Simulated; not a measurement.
Input file:

```yaml
crystal:
  lattice:
    - [5.4069411275, 0.0, 0.0]
    - [-2.7034705638, 4.6825483731, 0.0]
    - [0.0, 0.0, 6.7678185397]
  atoms:
    - { symbol: "Y", position: [0.3333333333, 0.6666666667, 0.75] }
    - { symbol: "Y", position: [0.6666666667, 0.3333333333, 0.25] }
    - { symbol: "Y", position: [0.0, 0.0, 0.0] }
    - { symbol: "Y", position: [0.0, 0.0, 0.5] }
    - { symbol: In, position: [0.3333333333, 0.6666666667, 0.25] }
    - { symbol: In, position: [0.6666666667, 0.3333333333, 0.75] }
basis:
  ecutwfc: 420
kpoints:
  mp_grid: { grid: [9, 9, 6] }
hamiltonian:
  xc: pbe
  dispersion: d3bj
scf:
  occupations: { method: gaussian, width: 0.1 }
output:
  forces: true
  stress: true
  eigenvalues: true
relax:
  adjacent_minimum: "off"
  f_tol: 0.005
  max_steps: 50
  cell: { stress_tol: 0.05 }
```

It can be run as
```bash
dft run input.yaml --threads 1 --pin off --backend cpu --events-out ev --progress --plain --runs-dir out  # memory cap (--max-ram) not shown
```

Theory: DFT PBE+D3(BJ), scalar-relativistic, plane waves, PAW.

From the run's log, abridged:

```
Pseudopotentials: kind: paw
Pseudopotential: Y, paw, valence charge 11, recommended cutoff 420 eV (normal)
Pseudopotential: In, paw, valence charge 13, recommended cutoff 420 eV (normal)
Functional definition: PBE
Crystal: 6 atoms, lattice volume = 171.349 Å³
Basis set: ecut = 420 eV, 3365 PW (Γ), exchange–correlation on 80×80×96 points (8 copies of the dense FFT grid, shifted against one another)
Bands: 42, of which v1, the nominal top of the filled ones, is band 35 counted from 1 (34 counted from 0)
Symmetry: 24 space group operations
Space group: P63/mmc (ITA 194), of the structure as read, at distance tolerance 5.6e-5 Å
k-points: 48 of 486
Initial density: superposition of atomic densities (neutral atoms: chi_scale 0, normalization atom), corrected by the library's trained network
Initial wavefunctions: pseudopotential atomic-orbital guess
Functional: x = pbe(κ = 0.804, μ = 0.21951497), c = pbe(β = 0.06672455)
SCF iter   1: F=—  HF=-26594.933883 eV  |F-HF|=—  |Δ(HF+E_count)|=         —  Δρ=1.95e-3  dr2=1.23e-2  ethr=1.77e-3  ⟨swp⟩=6.5  Hψ=7670  notcnv=0
SCF iter   2: F=—  HF=-26594.934481 eV  |F-HF|=—  |Δ(HF+E_count)|=   5.98e-4  Δρ=1.09e-3  dr2=3.15e-3  ethr=1.75e-5  ⟨swp⟩=2.1  Hψ=3062  notcnv=0
SCF iter   3: F=—  HF=-26594.934595 eV  |F-HF|=—  |Δ(HF+E_count)|=   1.14e-4  Δρ=2.57e-4  dr2=9.77e-5  ethr=4.49e-6  ⟨swp⟩=2.0  Hψ=2406  notcnv=0
SCF iter   4: F=—  HF=-26594.934841 eV  |F-HF|=—  |Δ(HF+E_count)|=   2.46e-4  Δρ=8.16e-5  dr2=1.15e-5  ethr=1.40e-7  ⟨swp⟩=2.3  Hψ=3171  notcnv=0
SCF iter   5: F=—  HF=-26594.934843 eV  |F-HF|=—  |Δ(HF+E_count)|=   1.78e-6  Δρ=1.76e-5  dr2=5.27e-7  ethr=1.65e-8  ⟨swp⟩=2.0  Hψ=2860  notcnv=0
SCF iter   6: F=-26594.934843 eV  HF=-26594.934843 eV  |F-HF|=1.43e-9  |Δ(HF+E_count)|=   7.25e-8  Δρ=3.45e-6  dr2=2.07e-8  ethr=1.43e-10  ⟨swp⟩=7.8  Hψ=8243  notcnv=0
SCF 1 converged in 6 iterations: F = -26594.934843 eV  dr2 = 2.07e-8
relax step   1: F+E_penalty+E_count = -26594.93484319 eV  Δ(F+E_penalty+E_count) = +0.000e0 eV  max|allowed force component| = 1.773e-17 eV/Å  Δτ_max = 0.0000 Å  P = -2.101 GPa  Ω = 171.349 Å³  (6 SCF iters, dr2 threshold 1.00e-7 eV, accepted)
Crystal: 6 atoms, lattice volume = 161.747 Å³
Basis set: ecut = 420 eV, 3137 PW (Γ), exchange–correlation on 80×80×96 points (8 copies of the dense FFT grid, shifted against one another)
Initial density: handed on by an earlier stage of this run
Initial wavefunctions: those handed on with the density
SCF iter   1: F=—  HF=-26594.977953 eV  |F-HF|=—  |Δ(HF+E_count)|=         —  Δρ=2.28e-3  dr2=2.07e-2  ethr=2.90e-5  ⟨swp⟩=1.0  Hψ=10933  notcnv=0
SCF iter   2: F=—  HF=-26594.973226 eV  |F-HF|=—  |Δ(HF+E_count)|=   4.73e-3  Δρ=1.24e-3  dr2=5.91e-3  ethr=2.90e-5  ⟨swp⟩=2.5  Hψ=2709  notcnv=0
SCF iter   3: F=—  HF=-26594.971384 eV  |F-HF|=—  |Δ(HF+E_count)|=   1.84e-3  Δρ=2.66e-4  dr2=1.78e-4  ethr=8.45e-6  ⟨swp⟩=2.0  Hψ=2474  notcnv=0
SCF iter   4: F=—  HF=-26594.971563 eV  |F-HF|=—  |Δ(HF+E_count)|=   1.79e-4  Δρ=6.65e-5  dr2=6.84e-6  ethr=2.54e-7  ⟨swp⟩=2.0  Hψ=2946  notcnv=0
SCF iter   5: F=-26594.971564 eV  HF=-26594.971564 eV  |F-HF|=1.43e-8  |Δ(HF+E_count)|=   1.37e-6  Δρ=1.22e-5  dr2=2.80e-7  ethr=8.57e-10  ⟨swp⟩=7.4  Hψ=8883  notcnv=0
SCF 2 converged in 5 iterations: F = -26594.971564 eV  dr2 = 2.80e-7
relax step   2: F+E_penalty+E_count = -26594.97156416 eV  Δ(F+E_penalty+E_count) = -3.672e-2 eV  max|allowed force component| = 7.016e-17 eV/Å  Δτ_max = 0.0000 Å  P = +1.063 GPa  Ω = 161.747 Å³  energy of the carried Pulay correction = +9.122e-4 eV  (5 SCF iters, dr2 threshold 6.00e-7 eV, accepted)
Crystal: 6 atoms, lattice volume = 164.811 Å³
Basis set: ecut = 420 eV, 3185 PW (Γ), exchange–correlation on 80×80×96 points (8 copies of the dense FFT grid, shifted against one another)
SCF iter   1: F=—  HF=-26594.981369 eV  |F-HF|=—  |Δ(HF+E_count)|=         —  Δρ=7.59e-4  dr2=2.32e-3  ethr=3.26e-6  ⟨swp⟩=1.1  Hψ=9800  notcnv=0
SCF iter   2: F=—  HF=-26594.980831 eV  |F-HF|=—  |Δ(HF+E_count)|=   5.38e-4  Δρ=4.17e-4  dr2=6.91e-4  ethr=3.26e-6  ⟨swp⟩=2.7  Hψ=2783  notcnv=0
SCF iter   3: F=—  HF=-26594.980609 eV  |F-HF|=—  |Δ(HF+E_count)|=   2.22e-4  Δρ=8.37e-5  dr2=1.68e-5  ethr=9.86e-7  ⟨swp⟩=2.0  Hψ=2527  notcnv=0
SCF iter   4: F=—  HF=-26594.980825 eV  |F-HF|=—  |Δ(HF+E_count)|=   2.16e-4  Δρ=2.14e-5  dr2=7.63e-7  ethr=2.40e-8  ⟨swp⟩=2.1  Hψ=2958  notcnv=0
SCF iter   5: F=-26594.980825 eV  HF=-26594.980825 eV  |F-HF|=9.75e-10  |Δ(HF+E_count)|=   1.31e-7  Δρ=3.61e-6  dr2=2.44e-8  ethr=8.57e-10  ⟨swp⟩=6.2  Hψ=7489  notcnv=0
SCF 3 converged in 5 iterations: F = -26594.980825 eV  dr2 = 2.44e-8
relax step   3: F+E_penalty+E_count = -26594.98082544 eV  Δ(F+E_penalty+E_count) = -9.261e-3 eV  max|allowed force component| = 5.551e-17 eV/Å  Δτ_max = 0.0000 Å  P = -0.057 GPa  Ω = 164.811 Å³  energy of the carried Pulay correction = +6.113e-4 eV  (5 SCF iters, dr2 threshold 6.00e-7 eV, accepted)
Crystal: 6 atoms, lattice volume = 164.646 Å³
SCF iter   1: F=—  HF=-26594.980871 eV  |F-HF|=—  |Δ(HF+E_count)|=         —  Δρ=4.50e-5  dr2=8.78e-6  ethr=9.78e-9  ⟨swp⟩=3.1  Hψ=11007  notcnv=0
SCF iter   2: F=—  HF=-26594.980878 eV  |F-HF|=—  |Δ(HF+E_count)|=   6.34e-6  Δρ=2.49e-5  dr2=2.55e-6  ethr=9.78e-9  ⟨swp⟩=2.0  Hψ=2392  notcnv=0
SCF iter   3: F=—  HF=-26594.980877 eV  |F-HF|=—  |Δ(HF+E_count)|=   8.03e-7  Δρ=5.30e-6  dr2=9.24e-8  ethr=3.64e-9  ⟨swp⟩=2.0  Hψ=2457  notcnv=0
SCF iter   4: F=-26594.980877 eV  HF=-26594.980877 eV  |F-HF|=1.03e-9  |Δ(HF+E_count)|=   2.84e-8  Δρ=1.32e-6  dr2=3.84e-9  ethr=2.16e-11  ⟨swp⟩=5.1  Hψ=6971  notcnv=0
SCF 4 converged in 4 iterations: F = -26594.980877 eV  dr2 = 3.84e-9
relax step   4: F+E_penalty+E_count = -26594.98087674 eV  Δ(F+E_penalty+E_count) = -5.130e-5 eV  max|allowed force component| = 7.401e-17 eV/Å  Δτ_max = 0.0000 Å  P = -0.002 GPa  Ω = 164.646 Å³  energy of the carried Pulay correction = +6.273e-4 eV  (4 SCF iters, dr2 threshold 1.51e-8 eV, accepted)
Basis set: ecut = 420 eV, 3185 PW (Γ), exchange–correlation on 72×72×90 points (8 copies of the dense FFT grid, shifted against one another)
Initial wavefunctions: pseudopotential atomic-orbital guess (no wavefunctions were taken with the density)
SCF iter   1: F=—  HF=-26594.980234 eV  |F-HF|=—  |Δ(HF+E_count)|=         —  Δρ=4.23e-5  dr2=5.33e-7  ethr=8.96e-8  ⟨swp⟩=3.5  Hψ=12717  notcnv=0
SCF iter   2: F=—  HF=-26594.980227 eV  |F-HF|=—  |Δ(HF+E_count)|=   6.79e-6  Δρ=2.06e-5  dr2=1.26e-7  ethr=7.61e-10  ⟨swp⟩=2.0  Hψ=2869  notcnv=0
SCF iter   3: F=—  HF=-26594.980228 eV  |F-HF|=—  |Δ(HF+E_count)|=   8.87e-8  Δρ=4.77e-6  dr2=1.36e-8  ethr=1.80e-10  ⟨swp⟩=2.0  Hψ=2669  notcnv=0
SCF iter   4: F=—  HF=-26594.980228 eV  |F-HF|=—  |Δ(HF+E_count)|=   1.72e-9  Δρ=2.74e-7  dr2=7.93e-11  ethr=1.95e-11  ⟨swp⟩=2.0  Hψ=2894  notcnv=0
SCF iter   5: F=-26594.980228 eV  HF=-26594.980228 eV  |F-HF|=3.64e-12  |Δ(HF+E_count)|=  6.55e-11  Δρ=6.75e-8  dr2=8.17e-12  ethr=1.00e-12  ⟨swp⟩=5.5  Hψ=6768  notcnv=0
SCF 5 converged in 5 iterations: F = -26594.980228 eV  dr2 = 8.17e-12
SCF converged after 5 iterations
Free energy (F): -26594.980228 eV
Harris-Foulkes:  -26594.980228 eV  (|F-HF|=3.64e-12)
Internal energy: -26594.935589 eV  (E = F + TS)
E sigma→0 (E₀):  -26594.957908 eV
Entropy (-TS):   -0.044639 eV (-7.440 meV/atom)
Fermi energy:    10.973827 eV
--- Per-component energies (eV) ---
  E_band       = -441.702948
  E_kinetic    = 1711.498164
  E_local      = -4455.495401  (includes V_loc(G=0)·N_el)
  E_nonlocal   = 930.761854
  E_hartree    = 1594.100561
  E_xc         = -1127.352799
  E_vxc        = -999.585477  (∫ρ·V_xc dr)
  E_paw        = -19609.256339  (= ΣΔE_a)
  E_vpaw       = -817.083257  (= ΣTr[D̂ρ^β])
  E_aug_tail   = 0.000064  (compensation charges beyond the density's cutoff)
  E_ewald      = -5636.942715
  E_disp       = -2.248978  (pairwise vdW)
  E_smearing   = -0.044639  (= −TS)
--- Forces (eV/Å), atoms counted from 1 ---
  atom   1  Y      0.00000000     0.00000000     0.00000000
  atom   2  Y      0.00000000     0.00000000     0.00000000
  atom   3  Y      0.00000000     0.00000000     0.00000000
  atom   4  Y      0.00000000     0.00000000     0.00000000
  atom   5  In     0.00000000     0.00000000     0.00000000
  atom   6  In     0.00000000     0.00000000     0.00000000
--- Stress (GPa, compression-positive) ---
        0.001488       0.000000       0.000000
        0.000000       0.001488       0.000000
        0.000000       0.000000      -0.006790
  P = ⅓ Tr σ = -0.0013 GPa (-0.013 kbar)
--- Band table (eV; the first three rows and the last of 48) ---
  k-point 0: bands = ["-31.8413", "-31.7884", "-31.7537", "-31.7512", "-12.0840", "-12.0178", "-12.0178", "-11.8561", "-11.8561", "-11.8186", "-11.7933", "-11.7763", "-11.7763", "-11.6648", "-11.6648", "-11.4796", "-2.9680", "-2.9622", "-2.9515", "-2.9515", "-2.9449", "-2.9449", "-2.9424", "-2.9424", "-2.9070", "-2.9070", "3.8987", "5.9637", "8.5404", "8.9452", "8.9452", "10.0712", "10.2388", "10.2388", "10.6104", "10.6104", "10.9604", "10.9604", "12.8906", "13.2040", "13.2040", "13.6517"]
  k-point 1: bands = ["-31.8377", "-31.7920", "-31.7535", "-31.7514", "-12.0482", "-12.0101", "-12.0101", "-11.8768", "-11.8768", "-11.8148", "-11.7982", "-11.7590", "-11.7590", "-11.6691", "-11.6691", "-11.5197", "-2.9643", "-2.9594", "-2.9512", "-2.9512", "-2.9460", "-2.9460", "-2.9392", "-2.9392", "-2.9090", "-2.9090", "4.0096", "5.7877", "8.6529", "8.9905", "8.9905", "9.9776", "9.9776", "10.1975", "10.8325", "10.8325", "10.9749", "10.9749", "12.3831", "12.9755", "13.3240", "13.3240"]
  k-point 2: bands = ["-31.8281", "-31.8017", "-31.7531", "-31.7518", "-11.9882", "-11.9882", "-11.9530", "-11.9157", "-11.9157", "-11.8133", "-11.8001", "-11.7294", "-11.7294", "-11.6820", "-11.6820", "-11.6253", "-2.9568", "-2.9540", "-2.9502", "-2.9502", "-2.9474", "-2.9474", "-2.9320", "-2.9320", "-2.9147", "-2.9147", "4.3274", "5.3416", "9.0197", "9.1231", "9.1231", "9.6281", "9.6281", "10.2456", "11.0222", "11.0222", "11.0374", "11.0374", "11.6485", "12.7887", "13.6480", "13.6480"]
  k-point 47: bands = ["-31.7895", "-31.7895", "-31.7777", "-31.7777", "-12.0465", "-12.0465", "-11.9560", "-11.9560", "-11.8157", "-11.8157", "-11.8019", "-11.8019", "-11.6889", "-11.6889", "-11.6125", "-11.6125", "-2.9694", "-2.9694", "-2.9691", "-2.9691", "-2.9434", "-2.9434", "-2.9259", "-2.9259", "-2.9179", "-2.9179", "5.7861", "5.7861", "8.2233", "8.2233", "8.8674", "8.8674", "10.0713", "10.0713", "11.4240", "11.4240", "11.4898", "11.4898", "12.0564", "12.0564", "12.7640", "12.7640"]
--- Relaxed structure (4 steps of the walk, 4 accepted, 1 SCFs on fresh bases) ---
  F+E_penalty+E_count = -26594.98022752 eV   max|allowed force component| = 7.401e-17 eV/Å   (the final SCF, on the basis selected at the relaxed cell)
  cell:  # Å, volume = 164.6460 Å³
    - [5.34307411, 0.0, 0.0]
    - [-2.67153705, 4.62723791, 0.0]
    - [0.0, 0.0, 6.65944617]
  atoms:
    - { symbol: Y, position: [0.33333333, 0.66666666, 0.75] }
    - { symbol: Y, position: [0.66666666, 0.33333333, 0.25] }
    - { symbol: Y, position: [0.0, 0.0, 0.0] }
    - { symbol: Y, position: [0.0, 0.0, 0.5] }
    - { symbol: In, position: [0.33333333, 0.66666666, 0.25] }
    - { symbol: In, position: [0.66666666, 0.33333333, 0.75] }
```

The relaxation met its thresholds.

Time and hardware: the PBE+D3(BJ) cell relaxation behind this (6 atoms in its input) needed 88 s of wall time on one thread (processor not recorded). The program was a development build.
